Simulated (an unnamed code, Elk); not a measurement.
## Core holes on Pd in MgPd

```
Mg Pd
1.0
     0.00000    3.16000    3.16000
     3.16000    0.00000    3.16000
     3.16000    3.16000    0.00000
Mg Pd
2 2
Cartesian
  0.0000 0.0000 0.0000
  3.1600 3.1600 3.1600
  1.5800 1.5800 1.5800
  4.7400 4.7400 4.7400
```

The cell is entry 1538006 of the Crystallography Open Database, unrelaxed.

Computed with Elk 11.2.3 (with local patches); functional PBE, scalar-relativistic. Settings: a Γ-centred 7×7×7 k mesh, Fermi–Dirac smearing of 0.082 eV, R·Kmax = 7, lmax = 8, sphere radii Mg 2.25, Pd 2.66 bohr, no spin polarisation. Methods: all-electron APW+lo with Dirac cores.

Elk's basis wasn't converged run by run.

Part or all of an electron is taken from a core state of atom 3 (Pd) and put into the lowest empty bands, so the cell stays neutral. The hole repeats at 4.5 Å and is shared by both spins, which makes its energy higher than that of a spin-polarised hole, most of all for deep s shells.

| hole | ground-state level below the Fermi level (eV) | ΔE per electron (eV) | level below the new Fermi level (eV) | valence charge drawn into the sphere (e) |
| --- | --- | --- | --- | --- |
| 0.50 in 2p3/2 | 3110.32 | 3137.09 | 3164.51 | ? |
| 1.00 in 2p3/2 | 3110.32 | 3164.36 | 3219.46 | 0.926 |
| 1.00 in 2p1/2 | 3269.73 | 3327.10 | 3385.58 | 0.926 |

Question: Fill in "valence charge drawn into the sphere (e)" for the row "0.50 in 2p3/2".

Answer: 0.492.

Question: Which two entries should agree by Slater's transition-state argument, and do they?

Answer: The level at half a hole and the energy of the whole hole: 3164.51 against 3164.36 eV, a difference of 0.14 eV. The whole hole costs 54.0 eV more than the depth of the ground-state level.

Question: What spin–orbit splitting do the two whole holes give?

Answer: 162.74 eV, against 159.41 eV between the ground-state levels.

Question: What does the unnamed code give on PAW files with a hole dataset, in the same cell and mesh (cutoff 420 eV, files made under PBE, valence without spin)?

Answer: 2p 3215.14 eV. For p, d and f shells these are weighted means of the spin–orbit lines, which lie above the line of higher j. The two programs treat the hole's spin and the core's relativity in different ways, so their absolute values needn't agree.

The d density of states in the atom's sphere (states/eV, from each run's Fermi level), which dipole absorption from the hole's shell reaches:

```
E (eV)  ground state  whole hole
  -1.0         0.197       0.080
  -0.5         0.140       0.085
   0.0         0.249       0.082
   0.5         0.267       0.071
   1.0         0.196       0.064
   1.5         0.152       0.056
   2.0         0.122       0.047
   2.5         0.089       0.050
   3.0         0.080       0.049
   3.5         0.082       0.068
   4.0         0.086       0.095
   4.5         0.147       0.048
   5.0         0.090       0.111
   5.5         0.111       0.128
   6.0         0.208       0.086
   6.5         0.119       0.121
   7.0         0.138       0.122
   7.5         0.160       0.107
   8.0         0.140       0.095
   8.5         0.117       0.083
   9.0         0.095       0.081
   9.5         0.093       0.083
```

Wall-clock times with 4 atoms in the input: unnamed code, 6 s, on one thread of Arm Neoverse V1. The hosts were shared, and the unnamed code was a development build.
